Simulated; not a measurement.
# SnS2: convergence and cost

The task here is to estimate one member of a computed series from the others.

Computed with an electronic-structure code (DFT PBE, scalar-relativistic, plane waves, PAW for the base; runs at other levels say so in their headings and inputs, unless a step's input says otherwise).

1 further run of the same task is left out (set aside as unsound or not needed).

**The structure to begin with**

The structure is hexagonal, space group P6_3mc (No. 186). Conventional cell: a = 3.676 Å, b = 3.676 Å, c = 12.339 Å, α = 90.00°, β = 90.00°, γ = 120.00°. Around Sn (site symmetry 3m) lie 6 S at 2.58 Å. S (site symmetry 3m) is surrounded by 3 Sn at 2.58 Å.

Structure file:

```cif
data_structure
_symmetry_space_group_name_H-M 'P6_3mc'
_symmetry_Int_Tables_number 186
_cell_length_a 3.6758
_cell_length_b 3.6758
_cell_length_c 12.3389
_cell_angle_alpha 90.000
_cell_angle_beta 90.000
_cell_angle_gamma 120.000
_cell_volume 144.39
loop_
_atom_site_label
_atom_site_type_symbol
_atom_site_symmetry_multiplicity
_atom_site_Wyckoff_symbol
_atom_site_fract_x
_atom_site_fract_y
_atom_site_fract_z
_atom_site_occupancy
Sn1 Sn 2 b 0.33333 0.66667 0.62501 1
S1 S 2 b 0.66667 0.33333 0.74340 1
S2 S 2 a 0.00000 0.00000 0.00659 1
```

The structure comes from the Materials Project (structure only); it is used as listed.

**The base run, which the others are set against**

Contents of input.yaml:

```yaml
crystal:
  lattice:
    - [3.6758468805, 0.0, 0.0]
    - [-1.8379234402, 3.1833767789, 0.0]
    - [0.0, 0.0, 12.33894862]
  atoms:
    - { symbol: Sn, position: [0.33333333, 0.66666667, 0.62501007] }
    - { symbol: Sn, position: [0.66666667, 0.33333333, 0.12501007] }
    - { symbol: S, position: [0.66666667, 0.33333333, 0.74340412] }
    - { symbol: S, position: [0.33333333, 0.66666667, 0.24340412] }
    - { symbol: S, position: [0.0, 0.0, 0.00658781] }
    - { symbol: S, position: [0.0, 0.0, 0.50658781] }
basis:
  ecutwfc: 420
kpoints:
  mp_grid: { grid: [12, 12, 4] }
hamiltonian:
  xc: pbe
scf:
  occupations: { method: gaussian, width: 0.02 }
output:
  forces: true
  stress: true
  eigenvalues: true
  populations: true
  write_density: true
  write_potential: true
  elf: true
  volumetric_format: npy
```

Its results, from an earlier run: -2609.8187 eV/atom at zero smearing, pressure 2.19 GPa, largest force 0.233 eV/Å, gap on the mesh 1.43 eV, in 6 SCF cycles and 30 s.

The first run:

Contents of input.yaml:

```yaml
crystal:
  lattice:
    - [3.6758468805, 0.0, 0.0]
    - [-1.8379234402, 3.1833767789, 0.0]
    - [0.0, 0.0, 12.33894862]
  atoms:
    - { symbol: Sn, position: [0.3333333333, 0.6666666667, 0.62501007] }
    - { symbol: Sn, position: [0.6666666667, 0.3333333333, 0.12501007] }
    - { symbol: S, position: [0.6666666667, 0.3333333333, 0.74340412] }
    - { symbol: S, position: [0.3333333333, 0.6666666667, 0.24340412] }
    - { symbol: S, position: [0.0, 0.0, 0.00658781] }
    - { symbol: S, position: [0.0, 0.0, 0.50658781] }
basis:
  ecutwfc: 420
kpoints:
  mp_grid: { grid: [12, 12, 4] }
hamiltonian:
  xc: lda
scf:
  occupations: { method: gaussian, width: 0.02 }
output:
  forces: true
  stress: true
  eigenvalues: true
```

On the command line:

```sh
dft run input.yaml --threads 1 --pin off --max-ram 2560MiB --backend cpu --events-out ev --progress --plain --runs-dir out
```

Steps of the session up to this table: Functional set to LDA; Functional set to PBEsol; Functional set to r2SCAN.

One of the session's tables, all rows but one given; the rest of the session is left out.

It belongs to the step «What the functional changes». 

| functional | gap on the mesh (eV) | largest force (eV/Å) |
| --- | --- | --- |
| PBE | 1.43 | 0.233 |
| LDA | 1.23 | 0.062 |
| PBEsol | 1.34 | 0.048 |
| r2SCAN | ? | ? |

**Question.** Estimate the row for r2SCAN.

The run gave: gap on the mesh (eV): 1.74; largest force (eV/Å): 0.016. In the column «gap on the mesh (eV)» it is the highest.

The gap on the mesh runs from 1.23 eV (LDA) to 1.74 eV (r2SCAN).

Wall-clock times with 6 atoms in the input, where recorded: LDA single point, 20 s; PBEsol single point, 34 s; r2SCAN single point, 53 s; PBE single point (3 runs), 16 s to 1.9 min each; PBE single point with spin-orbit coupling, 3.3 min. They ran on one thread of Intel Xeon 6975P-C (Granite Rapids) or Intel Xeon at 2.7 GHz. Each time covers all that its run computed. The hosts were shared, and the program was a development build.
